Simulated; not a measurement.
# NbB2 (P6/mmm): further runs

Runs on NbB2. Level: PBE+D4+U. Tasks: single point, equation of state.

Program: an electronic-structure code. These are calculated values, not measurements. Logs are shortened: lines on timing, memory, paths and dates and some standing lists are left out, and cuts for length are marked.

## 1. Starting point

It takes space group P6/mmm (No. 191, hexagonal). The conventional cell has a = 3.086 Å, b = 3.086 Å, c = 3.306 Å, α = 90.00°, β = 90.00°, γ = 120.00°. Nb (site symmetry 6/mmm) has 12 B at 2.43 Å as nearest neighbours. B (site symmetry -6m2) is surrounded by 3 B at 1.78 Å.

## 2. Single point, PBE+D4+U, 8.54 Å³/atom (volume scaled by 0.94)

Contents of input.yaml:

```yaml
crystal:
  lattice:
    - [3.0230027315, 0.0, 0.0]
    - [-1.5115013657, 2.6179971612, 0.0]
    - [0.0, 0.0, 3.2385116754]
  atoms:
    - { symbol: Nb, position_ang: [0.0, 0.0, 0.0] }
    - { symbol: B, position_ang: [1.511501366, 0.87266572, 1.619255838] }
    - { symbol: B, position_ang: [0.0, 1.745331441, 1.619255838] }
hamiltonian:
  xc: pbe
  pseudopotentials: { kind: paw, core: small }
  dispersion: d4
  hubbard: { sites: [{ species: Nb, l: d, u_eff: 5.3 }] }
kpoints:
  mp_grid: { grid: [10, 10, 8] }
scf:
  occupations: { method: fermi_dirac, width: 0.05 }
output:
  forces: true
  stress: true
  eigenvalues: true
```

Potentials or basis: built-in PAW.

Command:

```
$ dft run input.yaml --threads 2 --pin off --max-ram 5120MiB --backend cpu --events-out ev --progress --plain --runs-dir out
```

Log:

```text
Warning: of Nb the run reads no dataset of the core that `hamiltonian.pseudopotentials.core` asks for: this build lists none beside the file that it uses, or the input names that file
Warning: RAYON_NUM_THREADS=2 ignored (pool sized by the plan → 2); use --threads N
Nb: projections on atomic orbitals take those of the free atom [Ar 3d10] 4s2 4p6 4d4 5s1, of charge +0.00 (hamiltonian.pseudopotentials.projection_atoms); the dataset's partial waves leave at most 4.9e-6 of an orbital's norm unspanned inside its sphere
B: projections on atomic orbitals take those of the free atom [He] 2s2 2p1, of charge +0.00 (hamiltonian.pseudopotentials.projection_atoms); the dataset's partial waves leave at most 3.0e-9 of an orbital's norm unspanned inside its sphere
Engine: dft, aarch64-unknown-linux-gnu
Pseudopotentials: kind: paw
Pseudopotential: Nb, paw, valence charge 13, recommended cutoff 420 eV (normal), Nb.paw
Pseudopotential: B, paw, valence charge 3, recommended cutoff 420 eV (normal), B.paw
Functional definition: PBE
  parameter kappa = 0.804
  parameter beta = 0.06672455060314922
  exchange = pbe_x(kappa = kappa, mu = beta*pi^2/3)
  correlation = pbe_c(beta = beta)
Crystal: 3 atoms, lattice volume = 25.630 Å³
Basis set: ecut = 420 eV, 503 PW (Γ), exchange–correlation on 48×48×48 points (8 copies of the dense FFT grid, shifted against one another)
Bands: 14, of which v1, the nominal top of the filled ones, is band 10 counted from 1 (9 counted from 0)
Symmetry: 24 space group operations
Space group: P6/mmm (ITA 191), of the structure as read, at distance tolerance 2.9e-5 Å
k-points: 70 of 800
Non-local potential: Nb, projectors of the file, l = 0: 3, l = 1: 2, l = 2: 2, l = 3: 1
Non-local potential: B, projectors of the file, l = 0: 2, l = 1: 2, l = 2: 1
PAW form: soft (Blöchl's): semilocal exchange-correlation on the pseudo side does not see the compensation charge
PAW one-centre angular grid: Nb, 590 points (default); XC on 64 Gauss nodes
PAW one-centre angular grid: B, 110 points (default); XC on 64 Gauss nodes
Initial density: superposition of atomic densities (chi_scale 0.1, normalization cell, long waves kept (reshape's long-wave potential 0.00 eV rms))
Initial wavefunctions: pseudopotential atomic-orbital guess
Functional: x = pbe(κ = 0.804, μ = 0.2195149727645171), c = pbe(β = 0.06672455060314922)
SCF iter   1: F=—  HF=-4864.234903 eV  |F-HF|=—  |Δ(HF+E_count)|=         —  Δρ=1.52e-1  dr2=1.10e1  ethr=3.10e-3  ⟨swp⟩=5.7  Hψ=5157  notcnv=0
preconditioner: auto → none  [metal: Δε(μ)=0.027 eV  Ē_g=11.311 eV  σ=0.050 eV  W_gap=0.13  n_scr=8 (ndim 8)  ℏωp=24.3 eV  f_vac=0.000  D(μ)=0.82/eV (n_scr^D=8)  sad-step TF]
SCF iter   2: F=—  HF=-4861.428671 eV  |F-HF|=—  |Δ(HF+E_count)|=    2.81e0  Δρ=6.80e-2  dr2=2.07e0  ethr=3.10e-3  ⟨swp⟩=2.7  Hψ=2454  notcnv=0  defer=14
SCF iter   3: F=—  HF=-4860.938111 eV  |F-HF|=—  |Δ(HF+E_count)|=   4.91e-1  Δρ=2.03e-2  dr2=1.61e-1  ethr=3.10e-3  ⟨swp⟩=2.9  Hψ=2235  notcnv=0  defer=15
SCF iter   4: F=—  HF=-4860.939119 eV  |F-HF|=—  |Δ(HF+E_count)|=   1.01e-3  Δρ=3.76e-3  dr2=1.71e-3  ethr=8.48e-4  ⟨swp⟩=2.6  Hψ=2103  notcnv=0  defer=14
SCF iter   5: F=—  HF=-4860.940769 eV  |F-HF|=—  |Δ(HF+E_count)|=   1.65e-3  Δρ=1.21e-3  dr2=1.67e-4  ethr=9.00e-6  ⟨swp⟩=2.5  Hψ=1393  notcnv=0  defer=14
SCF iter   6: F=—  HF=-4860.941002 eV  |F-HF|=—  |Δ(HF+E_count)|=   2.33e-4  Δρ=1.99e-4  dr2=8.20e-6  ethr=8.81e-7  ⟨swp⟩=2.1  Hψ=1569  notcnv=0  defer=14
SCF iter   7: F=—  HF=-4860.941007 eV  |F-HF|=—  |Δ(HF+E_count)|=   5.02e-6  Δρ=9.53e-5  dr2=2.70e-6  ethr=4.32e-8  ⟨swp⟩=2.0  Hψ=1365  notcnv=0  defer=14
SCF iter   8: F=—  HF=-4860.941008 eV  |F-HF|=—  |Δ(HF+E_count)|=   9.31e-7  Δρ=5.23e-5  dr2=9.64e-7  ethr=1.42e-8  ⟨swp⟩=2.6  Hψ=1570  notcnv=0  defer=14
SCF iter   9: F=-4860.941007 eV  HF=-4860.941008 eV  |F-HF|=2.63e-8  |Δ(HF+E_count)|=   1.35e-7  Δρ=9.81e-6  dr2=3.37e-8  ethr=5.26e-10  ⟨swp⟩=3.9  Hψ=3983  notcnv=0
SCF 1 converged in 9 iterations: F = -4860.941007 eV  dr2 = 3.37e-8
SCF converged after 9 iterations
Free energy (F): -4860.941007 eV
Harris-Foulkes:  -4860.941008 eV  (|F-HF|=2.63e-8)
Internal energy: -4860.931682 eV  (E = F + TS)
E sigma→0 (E₀):  -4860.936345 eV
Entropy (-TS):   -0.009326 eV (-3.109 meV/atom)
Fermi energy:    20.249193 eV
--- Per-component energies (eV) ---
  E_band       = 8.147940
  E_kinetic    = 505.974801
  E_local      = -658.753341  (includes V_loc(G=0)·N_el)
  E_nonlocal   = 140.664473
  E_hartree    = 213.966972
  E_xc         = -245.445194
  E_vxc        = -296.791712  (∫ρ·V_xc dr)
  E_hubbard    = 6.401597  (on-site DFT+U / exact-exchange correction)
  E_vhub       = 1.877714  (the Hubbard potential's part of the band-sum identity)
  E_paw        = -3230.597697  (= ΣΔE_a)
  E_vpaw       = -112.753016  (= ΣTr[D̂ρ^β])
  E_aug_tail   = 0.000004  (compensation charges beyond the density's cutoff)
  E_ewald      = -1591.902949
  E_disp       = -1.240347  (pairwise vdW)
  E_smearing   = -0.009326  (= −TS)
  E_closure    = 0.000000  (closes the sum)
  Σ components = -4860.941007   (vs F -4860.941007, Δ=0.00e0)
--- Forces (eV/Å), atoms counted from 1 ---
  atom   1  Nb     0.00000000     0.00000000     0.00000000
  atom   2  B     -0.00000000     0.00000000     0.00000000
  atom   3  B      0.00000000    -0.00000000    -0.00000000
  max |Σ_I F_I| component: 5.55e-17 eV/Å
--- Stress (GPa, compression-positive) ---
       21.899219      -0.000000      -0.000000
       -0.000000      21.899219      -0.000000
       -0.000000      -0.000000      20.635701
  P = ⅓ Tr σ = 21.4780 GPa (214.780 kbar)
--- Band table (eV; the first three rows and the last of 70) ---
  k-point 0: bands = ["-35.8761", "-12.1180", "-11.5210", "-11.5210", "5.3234", "15.5656", "15.5656", "15.8606", "16.8267", "21.8527", "21.8527", "23.5681", "23.5681", "24.5869"]
  k-point 1: bands = ["-35.8706", "-12.1880", "-11.5154", "-11.5154", "5.5984", "14.8344", "15.7507", "15.7507", "17.7586", "20.8765", "20.8765", "22.9786", "22.9786", "24.7404"]
  k-point 2: bands = ["-35.8563", "-12.3542", "-11.5019", "-11.5019", "6.3492", "13.3350", "16.2988", "16.2988", "19.1031", "19.6070", "19.6070", "21.6063", "21.6063", "24.6049"]
  k-point 69: bands = ["-35.7117", "-12.3267", "-12.1908", "-12.0164", "9.2059", "10.1614", "13.7220", "15.5009", "15.6738", "22.9147", "24.9556", "25.0408", "25.7423", "26.4099"]
Occupation matrices written to <dir>
```

occupation_matrices:

```text
# The occupation matrices of the corrected shells as a run of the program 0.0.0 ended. An entry of
# hamiltonian.hubbard.sites starts from them by `starting_ns: <path of this file>`, where that key's refused
# combinations let it.
# Free energy -4860.941007 eV.
# projection_atom_Nb: [Ar 3d10] 4s2 4p6 4d4 5s1
# projection_atom_B: [He] 2s2 2p1
format: dft-occupation-matrices/1
state: converged
spin: unpolarized
projectors: all-electron-ortho-atomic
projection_frame: null
lattice: # Å
  - [3.023002731506496, -2.8867526234431603e-11, 0.0]
  - [-1.511501365728248, 2.617997161208808, 0.0]
  - [0.0, 0.0, 3.2385116754]
atoms: # fractions of the lattice vectors
  - {symbol: Nb, position: [0.0, 0.0, 0.0]}
  - {symbol: B, position: [0.6666666666666666, 0.3333333333333333, 0.5]}
  - {symbol: B, position: [0.3333333333333333, 0.6666666666666666, 0.5]}
sites: # a site counts the atoms from 0
  - {site: 0, l: d, shell: 4, starting_ns: [{spin: up, occupation_matrix: site0_d}]} # 4.123 electrons, filled orbitals 0
occupation_matrices: # on the real harmonics m = 0, +1, -1, ... of the Cartesian axes; of spinors up first
  site0_d:
    matrix:
      - [0.38140522932408927, 0.0, 4.461491939777851e-17, 9.107298248878237e-17, 1.6479873021779667e-17]
      - [8.673617379884035e-19, 0.39505033841333526, -2.47198095326695e-17, 1.0842021724855044e-19, 2.6454533008646308e-17]
      - [4.90059381963448e-17, -1.691355389077387e-17, 0.39505033841333526, -8.047490625273657e-17, 1.734723475976807e-18]
      - [8.673617379884035e-17, -8.673617379884035e-19, -8.275173081495613e-17, 0.44496365364242646, 1.214306433183765e-17]
      - [2.3418766925686896e-17, 2.5261910618912253e-17, -4.336808689942018e-19, 2.168404344971009e-17, 0.4449636536424265]
```

It took 1.8 s on 2 threads of Arm Neoverse V2, shared host; peak memory 0.31 GiB.

Results:

- Free energy: -4860.9410 eV
- Pressure: 21.5 GPa
- Band gap on the k mesh: none (metal or under the smearing width)

Caveat: U without spin polarisation on a metal has little footing; pairwise dispersion overbinds metals, which lowers pressure and volume; the U is typed as a test and isn't derived for this compound.

## 3. Single point, PBE+D4+U, 8.73 Å³/atom (volume scaled by 0.96)

Contents of input.yaml:

```yaml
crystal:
  lattice:
    - [3.0442921846, 0.0, 0.0]
    - [-1.5221460923, 2.6364343684, 0.0]
    - [0.0, 0.0, 3.2613188471]
  atoms:
    - { symbol: Nb, position_ang: [0.0, 0.0, 0.0] }
    - { symbol: B, position_ang: [1.522146092, 0.878811456, 1.630659424] }
    - { symbol: B, position_ang: [0.0, 1.757622912, 1.630659424] }
hamiltonian:
  xc: pbe
  pseudopotentials: { kind: paw, core: small }
  dispersion: d4
  hubbard: { sites: [{ species: Nb, l: d, u_eff: 5.3 }] }
kpoints:
  mp_grid: { grid: [10, 10, 8] }
scf:
  occupations: { method: fermi_dirac, width: 0.05 }
output:
  forces: true
  stress: true
  eigenvalues: true
```

Potentials or basis: built-in PAW.

Command:

```
$ dft run input.yaml --threads 2 --pin off --max-ram 5120MiB --backend cpu --events-out ev --progress --plain --runs-dir out
```

It took 2 s on 2 threads of Arm Neoverse V2, shared host; peak memory 0.32 GiB.

Results (log left out):

```yaml
Free_energy: -4861.0008 eV
Pressure: 13.8 GPa
Band_gap_on_the_k_mesh: none (metal or under the smearing width)
```

Caveat: U without spin polarisation on a metal has little footing; pairwise dispersion overbinds metals, which lowers pressure and volume; the U is typed as a test and isn't derived for this compound.

## 4. Single point, PBE+D4+U, 8.91 Å³/atom (volume scaled by 0.98)

Contents of input.yaml:

```yaml
crystal:
  lattice:
    - [3.0652879665, 0.0, 0.0]
    - [-1.5326439833, 2.654617249, 0.0]
    - [0.0, 0.0, 3.283811412]
  atoms:
    - { symbol: Nb, position_ang: [0.0, 0.0, 0.0] }
    - { symbol: B, position_ang: [1.532643983, 0.884872416, 1.641905706] }
    - { symbol: B, position_ang: [0.0, 1.769744833, 1.641905706] }
hamiltonian:
  xc: pbe
  pseudopotentials: { kind: paw, core: small }
  dispersion: d4
  hubbard: { sites: [{ species: Nb, l: d, u_eff: 5.3 }] }
kpoints:
  mp_grid: { grid: [10, 10, 8] }
scf:
  occupations: { method: fermi_dirac, width: 0.05 }
output:
  forces: true
  stress: true
  eigenvalues: true
```

Command:

```
$ dft run input.yaml --threads 2 --pin off --max-ram 5120MiB --backend cpu --events-out ev --progress --plain --runs-dir out
```

Run time: 1.8 s. Hardware: 2 threads of Arm Neoverse V2, shared host; peak memory 0.32 GiB.

The run converged. Its results:

```yaml
Free_energy: -4861.0357 eV
Pressure: 6.8 GPa
Band_gap_on_the_k_mesh: none (metal or under the smearing width)
```

Caveat: U without spin polarisation on a metal has little footing; pairwise dispersion overbinds metals, which lowers pressure and volume; the U is typed as a test and isn't derived for this compound.

## 5. Single point, PBE+D4+U, 9.09 Å³/atom

Contents of input.yaml:

```yaml
crystal:
  lattice:
    - [3.086, 0.0, 0.0]
    - [-1.543, 2.6725543961, 0.0]
    - [0.0, 0.0, 3.306]
  atoms:
    - { symbol: Nb, position_ang: [0.0, 0.0, 0.0] }
    - { symbol: B, position_ang: [1.543, 0.890851465, 1.653] }
    - { symbol: B, position_ang: [0.0, 1.781702931, 1.653] }
hamiltonian:
  xc: pbe
  pseudopotentials: { kind: paw, core: small }
  dispersion: d4
  hubbard: { sites: [{ species: Nb, l: d, u_eff: 5.3 }] }
kpoints:
  mp_grid: { grid: [10, 10, 8] }
scf:
  occupations: { method: fermi_dirac, width: 0.05 }
output:
  forces: true
  stress: true
  eigenvalues: true
```

Command:

```
$ dft run input.yaml --threads 2 --pin off --max-ram 5120MiB --backend cpu --events-out ev --progress --plain --runs-dir out
```

Run time: 1.8 s. Hardware: 2 threads of Arm Neoverse V2, shared host; peak memory 0.32 GiB.

It converged, with:

```
Free energy            : -4861.0482 eV
Pressure               : 0.6 GPa
Band gap on the k mesh : none (metal or under the smearing width)
```

Caveat: U without spin polarisation on a metal has little footing; pairwise dispersion overbinds metals, which lowers pressure and volume; the U is typed as a test and isn't derived for this compound.

## 6. Single point, PBE+D4+U, 9.27 Å³/atom (volume scaled by 1.02)

Contents of input.yaml:

```yaml
crystal:
  lattice:
    - [3.1064376817, 0.0, 0.0]
    - [-1.5532188409, 2.6902539476, 0.0]
    - [0.0, 0.0, 3.3278946778]
  atoms:
    - { symbol: Nb, position_ang: [0.0, 0.0, 0.0] }
    - { symbol: B, position_ang: [1.553218841, 0.896751316, 1.663947339] }
    - { symbol: B, position_ang: [0.0, 1.793502632, 1.663947339] }
hamiltonian:
  xc: pbe
  pseudopotentials: { kind: paw, core: small }
  dispersion: d4
  hubbard: { sites: [{ species: Nb, l: d, u_eff: 5.3 }] }
kpoints:
  mp_grid: { grid: [10, 10, 8] }
scf:
  occupations: { method: fermi_dirac, width: 0.05 }
output:
  forces: true
  stress: true
  eigenvalues: true
  write_density: true
  write_potential: true
  elf: true
  volumetric_format: npy
```

Potentials or basis: built-in PAW.

Command:

```
$ dft run input.yaml --threads 2 --pin off --max-ram 5120MiB --backend cpu --events-out ev --progress --plain --runs-dir out
```

It took 2 s on 2 threads of Arm Neoverse V2, shared host; peak memory 0.32 GiB.

The run converged. Its results:

| Item | Value |
| --- | --- |
| Free energy | -4861.0402 eV |
| Pressure | -5.1 GPa |
| Band gap on the k mesh | none (metal or under the smearing width) |

Caveat: U without spin polarisation on a metal has little footing; pairwise dispersion overbinds metals, which lowers pressure and volume; the U is typed as a test and isn't derived for this compound.

## 7. Single point, PBE+D4+U, 9.45 Å³/atom (volume scaled by 1.04)

Contents of input.yaml:

```yaml
crystal:
  lattice:
    - [3.1266099202, 0.0, 0.0]
    - [-1.5633049601, 2.7077236186, 0.0]
    - [0.0, 0.0, 3.349504989]
  atoms:
    - { symbol: Nb, position_ang: [0.0, 0.0, 0.0] }
    - { symbol: B, position_ang: [1.56330496, 0.902574539, 1.674752494] }
    - { symbol: B, position_ang: [0.0, 1.805149079, 1.674752494] }
hamiltonian:
  xc: pbe
  pseudopotentials: { kind: paw, core: small }
  dispersion: d4
  hubbard: { sites: [{ species: Nb, l: d, u_eff: 5.3 }] }
kpoints:
  mp_grid: { grid: [10, 10, 8] }
scf:
  occupations: { method: fermi_dirac, width: 0.05 }
output:
  forces: true
  stress: true
  eigenvalues: true
  write_density: true
  write_potential: true
  elf: true
  volumetric_format: npy
```

Command:

```
$ dft run input.yaml --threads 2 --pin off --max-ram 5120MiB --backend cpu --events-out ev --progress --plain --runs-dir out
```

Wall time 2 s (2 threads of Arm Neoverse V2, shared host); peak memory 0.32 GiB.

The run converged. Its results:

```yaml
Free_energy: -4861.0138 eV
Pressure: -10.3 GPa
Band_gap_on_the_k_mesh: none (metal or under the smearing width)
```

Caveat: U without spin polarisation on a metal has little footing; pairwise dispersion overbinds metals, which lowers pressure and volume; the U is typed as a test and isn't derived for this compound.

## 8. Single point, PBE+D4+U, 9.63 Å³/atom (volume scaled by 1.06)

Contents of input.yaml:

```yaml
crystal:
  lattice:
    - [3.14652517, 0.0, 0.0]
    - [-1.573262585, 2.7249707309, 0.0]
    - [0.0, 0.0, 3.3708399909]
  atoms:
    - { symbol: Nb, position_ang: [0.0, 0.0, 0.0] }
    - { symbol: B, position_ang: [1.573262585, 0.908323577, 1.685419995] }
    - { symbol: B, position_ang: [0.0, 1.816647154, 1.685419995] }
hamiltonian:
  xc: pbe
  pseudopotentials: { kind: paw, core: small }
  dispersion: d4
  hubbard: { sites: [{ species: Nb, l: d, u_eff: 5.3 }] }
kpoints:
  mp_grid: { grid: [10, 10, 8] }
scf:
  occupations: { method: fermi_dirac, width: 0.05 }
output:
  forces: true
  stress: true
  eigenvalues: true
  write_density: true
  write_potential: true
  elf: true
  volumetric_format: npy
```

Command:

```
$ dft run input.yaml --threads 2 --pin off --max-ram 5120MiB --backend cpu --events-out ev --progress --plain --runs-dir out
```

Run time: 1.9 s. Hardware: 2 threads of Arm Neoverse V2, shared host; peak memory 0.32 GiB.

The run converged. Its results:

```
Free energy            : -4860.9707 eV
Pressure               : -15.0 GPa
Band gap on the k mesh : none (metal or under the smearing width)
```

Caveat: U without spin polarisation on a metal has little footing; pairwise dispersion overbinds metals, which lowers pressure and volume; the U is typed as a test and isn't derived for this compound.

## 9. Equation of state, PBE+D4+U

Potentials or basis: built-in PAW small core.

This step only gathers the single runs of the series.

What came out:

```yaml
Equilibrium_volume: 9.11 Å³/atom
Bulk_modulus_at_fixed_shape_and_positions: 297 GPa
Pressure_derivative_of_the_bulk_modulus: 4.0
```

Energy against volume, from the lowest point:
```tsv
volume (Å³/atom)	energy (meV/atom)
8.543	35.72
8.725	15.80
8.907	4.15
9.089	0.00
9.271	2.65
9.452	11.44
9.634	25.81
```

Caveat: the cell was scaled at fixed shape and fractional positions, which overstates the stiffness of a crystal with free parameters, most of all of layers and chains; the U is typed as a test and isn't derived for this compound.
